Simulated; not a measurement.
**HgPd (Potarite): properties at the relaxed cell**

One table from this session's results is given with a row withheld; the runs are named, their logs left out.

Method: DFT PBE, scalar-relativistic, plane waves, PAW.

## The starting structure

It takes space group P4/mmm (No. 123, tetragonal). Conventional cell: a = 3.070 Å, b = 3.070 Å, c = 3.818 Å, α = 90.00°, β = 90.00°, γ = 90.00°. Around Hg (site symmetry 4/mmm) lie 8 Pd at 2.89 Å and 4 Hg at 3.07 Å. Around Pd (site symmetry 4/mmm) lie 8 Hg at 2.89 Å and 4 Pd at 3.07 Å.

Coordinates:

```
Hg Pd
1.0
     3.07005    0.00000    0.00000
     0.00000    3.07005    0.00000
     0.00000    0.00000    3.81783
Hg Pd
1 1
Direct
  0.00000 0.00000 0.00000
  0.50000 0.50000 0.50000
```

This cell was relaxed beforehand with the same method: volume 17.99 Å³/atom, gap on the mesh none (metal).

The first run:

input.yaml

```yaml
crystal:
  lattice:
    - [3.0700519256, 0.0, 0.0]
    - [0.0, 3.0700519256, 0.0]
    - [0.0, 0.0, 3.8178252641]
  atoms:
    - { symbol: Hg, position: [0.0, 0.0, 0.0] }
    - { symbol: Pd, position: [0.5, 0.5, 0.5] }
basis:
  ecutwfc: 420
kpoints:
  mp_grid: { grid: [14, 14, 12] }
  band_path:
    path:
      - [[0.0, 0.0, 0.0], [0.0, 0.5, 0.0], [0.5, 0.5, 0.0], [0.0, 0.0, 0.0], [0.0, 0.0, 0.5], [0.0, 0.5, 0.5], [0.5, 0.5, 0.5], [0.0, 0.0, 0.5]]
      - [[0.0, 0.5, 0.0], [0.0, 0.5, 0.5]]
      - [[0.5, 0.5, 0.0], [0.5, 0.5, 0.5]]
    npoints: 14
hamiltonian:
  xc: pbe
scf:
  occupations: { method: gaussian, width: 0.1 }
  n_extra_bands: 6
output:
  forces: true
  stress: true
  eigenvalues: true
  populations: true
  dos: { projected: true, de: 0.02, nscf_kmesh: { grid: [21, 21, 18] } }
  bader: true
```

On the command line:

```sh
$ dft run input.yaml --threads 1 --pin off --max-ram 2560MiB --backend cpu --events-out ev --progress --plain --runs-dir out
```

Steps of the session up to this table: Static run: bands, density of states and charges; The cell under PBEsol; Relaxing with LDA; The cell under PBE+D3(BJ).

One of the session's tables, all rows but one given; the rest of the session is left out.

It belongs to the step «One structure, several functionals». 

```
functional  a (Å)  b (Å)  c (Å)  volume (Å³/atom)
       PBE  3.070  3.070  3.818             17.99
    PBEsol  3.009  3.009  3.744             16.94
       LDA  2.978  2.978  3.706             16.43
PBE+D3(BJ)      ?      ?      ?                 ?
```

Q: Estimate the row for PBE+D3(BJ) from the others.

**Answer.** a (Å): 3.024; b (Å): 3.024; c (Å): 3.768; volume (Å³/atom): 17.23. In the column «a (Å)» it lies between PBEsol (3.009) and PBE (3.070).

Wall-clock times with 2 atoms in the input, where recorded: PBE single point, 33 s; PBE cell relaxation, 49 s; PBE+D3(BJ) cell relaxation, 65 s; LDA cell relaxation, 70 s; PBEsol cell relaxation, 76 s; PBE single point with spin-orbit coupling, 2.4 min. They ran on one thread of Intel Xeon Platinum 8375C (Ice Lake) or Intel Xeon Platinum 8488C (Sapphire Rapids), where recorded. The times give a sense of scale, and aren't a controlled comparison. Some hosts were shared, so the times are rough. The program was a development build.
